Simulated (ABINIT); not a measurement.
**Ta2C: single point with WC**

Ta2C:

```
Ta C
1.0
     3.10590    0.00000    0.00000
    -1.55295    2.68979    0.00000
     0.00000    0.00000    4.94640
Ta C
2 1
Direct
  0.66667 0.33333 0.74799
  0.33333 0.66667 0.25201
  0.00000 0.00000 0.00000
```

- Program: ABINIT 10.8.3 (patched build)
- Task: single point
- Functional: WC
- Potentials or basis: JTH PAW PBE v2.0
- Cutoff: 626 eV
- k mesh: 10 × 10 × 6
- Occupations: fermi-dirac, width 0.05 eV
- Spin: no spin polarisation

- Pressure: -2.1 GPa
- Largest force: 0.088 eV/Å
- Band gap on the k mesh: none (metal or under the smearing width)
- Valence electrons inside the program's atomic spheres: Ta 10.64; C 2.52

Forces on the atoms (eV/Å):
```
Ta   0.000  0.000 -0.088
Ta   0.000  0.000  0.088
C    0.000  0.000  0.000
```

Stress tensor (GPa, compression positive):
```
-1.83  0.00  0.00
 0.00 -1.83  0.00
 0.00  0.00 -2.73
```

Levels at points of the mesh, in eV from the Fermi level:
```csv
k point,band 12,band 13,band 14,band 15,band 16,band 17,band 18,band 19
"(0.00, 0.00, 0.00)",-3.62,-3.04,-0.04,0.48,0.48,1.10,1.10,2.35
"(0.50, 0.00, 0.00)",-4.01,-3.72,-1.81,-0.29,3.28,3.41,4.60,5.01
"(0.00, 0.00, 0.50)",-3.86,-1.81,-1.60,-0.30,-0.30,2.90,2.90,3.43
"(0.50, 0.00, 0.50)",-3.59,-2.55,-1.18,-1.02,1.54,1.54,4.25,4.91
```

It took 89 s on 1 thread of Arm Neoverse V1 (shared host), peak memory 0.18 GiB.

Caveat: the PAW data sets were made with another functional, which shifts forces and pressure a little. The run has no spin-orbit coupling, so splittings on Ta are missing.
